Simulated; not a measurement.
TiO (P-62m), a vibration from a frozen displacement

Method: DFT PBEsol, scalar-relativistic, plane waves, PAW. The runs took a 420 eV cutoff, a Γ-centred 12×12×16 mesh and Gaussian smearing (0.15 eV). No spin polarisation. Energies are free energies at this smearing, counted from the undisturbed cell; pressure is positive in compression.

The undisturbed cell (relaxed at this level; this form isn't the usual structure):

```
CELL_PARAMETERS angstrom
4.95844 0.00000 0.00000
-2.47922 4.29413 0.00000
0.00000 0.00000 2.83597
ATOMIC_POSITIONS crystal
Ti 0.66667 0.33333 0.50000
Ti 0.33333 0.66667 0.50000
Ti 0.00000 0.00000 0.00000
O 0.60529 0.60529 0.00000
O 0.39471 0.00000 0.00000
O 0.00000 0.39471 0.00000
```

Every Ti atom is moved by x along the Cartesian unit vector (0.000, 1.000, 0.000); the cell and all other atoms stay fixed. The cell's volume is 60.38 Å³; the moved atoms weigh 143.601 u together and the others 47.997 u.

```csv
x (Å),ΔE (meV/cell),total force on the moved atoms along the move (eV/Å),pressure (GPa)
-0.1000,186.73,3.7371,1.5912
-0.0500,46.66,1.8667,0.4064
0.0000,0.00,0.0000,0.0110
0.0750,105.00,-2.8012,0.9003
```

Problem. What frequency belongs to this motion?

Solution. The force constant is k = −dF/dx = 37.340 eV/Å², from the parabola through x = -0.0500, 0 and 0.0750. In every cell the moved atoms swing against the rest, so the mass is μ = m₁m₂/(m₁ + m₂) = 35.973 u, and ν̃ = 521.5 cm⁻¹ × √(|k|/μ) = 531 cm⁻¹. The pattern needn't be a normal mode: ν̃² is then a weighted mean of the squared nonzero frequencies at the zone centre of this cell, so it lies between the lowest and the highest of them.

Problem. How far does the harmonic law reach?

Solution. At x = -0.100 Å, kx²/2 = 186.70 meV against the computed 186.73 meV (+0.0 %): the well is still close to harmonic there.

No gap shows at this level, though a semilocal functional can close a small gap that the real compound has; without a gap these slopes depend on the k mesh and the smearing.

Cost: 4 runs of about 7.4 core-minutes in all, on Arm Neoverse V1 (shared hosts).